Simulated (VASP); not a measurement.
SrCd2P2: single point with PBE

The system is SrCd2P2.

```
CELL_PARAMETERS angstrom
4.35626 0.00000 0.00000
-2.17813 3.77264 0.00000
0.00000 0.00000 7.30000
ATOMIC_POSITIONS crystal
Sr 0.00000 0.00000 0.00000
Cd 0.33333 0.66667 0.63484
Cd 0.66667 0.33333 0.36516
P 0.66667 0.33333 0.74559
P 0.33333 0.66667 0.25441
```

The cell comes from a database or a generator and needn't be the stable form of this composition.

| Property | Result |
| --- | --- |
| Program | VASP 6.6.1 |
| Task | single point |
| Functional | PBE |
| Potentials or basis | VASP PAW PBE potentials, release 64 (Sr_sv, Cd, P) |
| Cutoff | 520 eV |
| k mesh | 6 × 6 × 4 |
| Occupations | gaussian, width 0.01 eV |
| Spin | no spin polarisation |
| Dipole correction | no |
| Further INCAR settings | ALGO = Fast; EDIFF = 1e-06; NBANDS = 30 |

The pressure is 1.1 GPa, the largest force is 0.129 eV/Å and the band gap on the k mesh is 0.76 eV, direct.

Forces on the atoms (eV/Å):
```
Sr   0.000  0.000  0.000
Cd   0.000  0.000  0.021
Cd   0.000  0.000 -0.021
P    0.000  0.000  0.129
P    0.000  0.000 -0.129
```

Stress tensor (GPa, compression positive):
```
1.21 0.00 0.00
0.00 1.21 0.00
0.00 0.00 0.99
```

Levels at points of the mesh, in eV from the valence-band top:
```csv
k point,band 18,band 19,band 20,band 21,band 22,band 23,band 24,band 25,band 26,band 27
"(0.00, 0.00, 0.00)",-1.13,-1.13,-0.10,0.00,0.00,0.76,0.97,2.52,3.01,3.01
"(0.50, 0.00, 0.00)",-3.89,-2.46,-1.96,-1.90,-1.28,1.24,2.74,3.02,4.91,4.95
"(0.00, 0.00, 0.50)",-1.74,-0.72,-0.72,-0.60,-0.60,0.93,1.82,3.09,3.09,3.96
"(0.50, 0.00, 0.50)",-4.49,-2.30,-2.20,-0.94,-0.87,1.50,2.08,2.17,2.89,4.33
```

Run time: 55 s on 1 thread of AMD EPYC 9R45 96-Core Processor (Zen 5), with other jobs on the host, peak memory 0.24 GiB.

A k mesh can miss the band edges. PBE gaps usually lie below the measured ones, often by a third to a half.
